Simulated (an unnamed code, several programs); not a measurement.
A 6-atom cell of RbOH (P2_1/m) from a materials database, relaxed with PBE in the unnamed code (plane waves, PAW): it is monoclinic, P2_1/m (No. 11); a = 4.224 Å, b = 4.243 Å, c = 6.350 Å, β = 104.3° in the conventional setting, 18.38 Å³ an atom. Rb is surrounded by 5 O at 2.79–3.06 Å; H is surrounded by 1 O at 0.97 Å; O is surrounded by 1 H at 0.97 Å and 5 Rb at 2.79–3.06 Å. The cell was then scaled with its shape and fractional coordinates held, which makes it stiffer than a relaxed compression. (Simulation; spin polarisation is off.)

```tsv
V (Å³/atom)	E (meV/atom)
17.280	7.85
17.831	1.87
18.383	0.00
19.486	6.31
```

Task: Pass a cubic E = c₀ + c₁u + c₂u² + c₃u³, with u = V − 18.245 Å³, through these points.

Result: c₀ = 0.11, c₁ = -1.640, c₂ = 6.057, c₃ = -0.5733 (meV and Å³).

Task: Where is the minimum, and what bulk modulus follows?

Result: dE/du = 0 at u = +0.138, so V₀ = 18.38 Å³. B = V₀ d²E/dV² = 18.38 × (2c₂ + 6c₃u) = 18.38 × 11.639 = 214 meV/Å³, and 1 meV/Å³ is 0.16022 GPa: 34 GPa. A third-order Birch-Murnaghan fit to all five points gives 18.39 Å³ and 34 GPa.

Task: Predict the energy and the pressure at the withheld volume, 18.934 Å³.

Result: With u = +0.689: E ≈ 1.67 meV and P = −dE/dV ≈ -0.94 GPa. The run gives 1.65 meV and, from its stress, -0.94 GPa.

Cost: 5 of the runs behind this (PBE single point; inputs of 6 atoms) took 4.1 to 4.2 s of wall time each (median 4.1 s), on 2 threads of Arm Neoverse V1. Launch command: `dft run input.yaml --threads 2 --pin off --max-ram 3686MiB --backend cpu --events-out ev --progress --plain --runs-dir out`. The hosts were shared with other jobs. The unnamed code was a development build.
